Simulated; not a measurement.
Theory: DFT PBE, scalar-relativistic, plane waves, PAW. Settings: cutoff 420 eV, Γ-centred meshes spaced at most about 0.3 Å⁻¹, and about 0.25 Å⁻¹ or finer for metals (2π included), Gaussian smearing. No spin polarisation.

These are static total energies at zero pressure.

Two relaxed structures of La3AlN:

A.

```xyz
5
Lattice="3.5435 0.0000 0.0000 -1.7718 3.0688 0.0000 0.0000 0.0000 11.8749" Properties=species:S:1:pos:R:3 pbc="T T T"
La    0.0000    2.0459    3.4244
La    0.0000    2.0459    8.4505
La    0.0000    0.0000    0.0000
Al    1.7718    1.0229    5.9375
N     0.0000    2.0459    5.9375
```

B.

```xyz
5
Lattice="8.1249 0.0000 0.0000 -4.0624 7.0363 0.0000 0.0000 0.0000 4.0248" Properties=species:S:1:pos:R:3 pbc="T T T"
La    6.1261    1.1540    2.0124
La    4.0624    4.7284    2.0124
La    1.9987    1.1540    2.0124
Al    0.0000    0.0000    0.0000
N     0.0000    0.0000    2.0124
```

Question: Which is lower in energy, and by how much?

Answer: A is lower, by 0.40 eV/atom. A has space group P-6m2 (No. 187), 25.8 Å³/atom and no gap on its mesh; B has space group P-6m2 (No. 187), 46.0 Å³/atom and no gap. Counting Al or La atoms around N (for each partner element, those within 1.25 times its shortest distance or 1.15 times the sum of covalent radii, where it is the nearest in units of that sum or under 1.3; a plus sign parts groups by distance over the sum of covalent radii), A has N 2+3 and B has N 3+2. The denser one is the lower, and pressure would at first widen the difference. In A, La on a site of symmetry 3m is surrounded by 1 N at 2.51 Å, 3 Al at 3.24 Å, 6 La at 3.54 Å and 3 La at 3.99 Å; Al has 3 N at 2.05 Å and 6 La at 3.24 Å; N is surrounded by 3 Al at 2.05 Å and 2 La at 2.51 Å; 1 more site not described. In B, La is surrounded by 1 N at 2.31 Å, 2 Al at 3.06 Å and 6 La at 4.00–4.13 Å; Al is surrounded by 2 N at 2.01 Å and 6 La at 3.06 Å; around N lie 2 Al at 2.01 Å and 3 La at 2.31 Å. Both come from invented guesses. The lowest form computed isn't among them: it has the antiperovskite type, space group Pm-3m (No. 221), 26.5 Å³/atom, is reached from a Materials Project cell and lies 0.43 eV/atom below the best shown.

A magnetic state wasn't ruled out in cells without spin, among them P-6m2 at 25.8 Å³/atom, P-6m2 at 46.0 Å³/atom. Cells relaxed within their symmetry can be saddle points. Some structure types and database cells were kept out of the candidates from the start, so a known form may be missing.
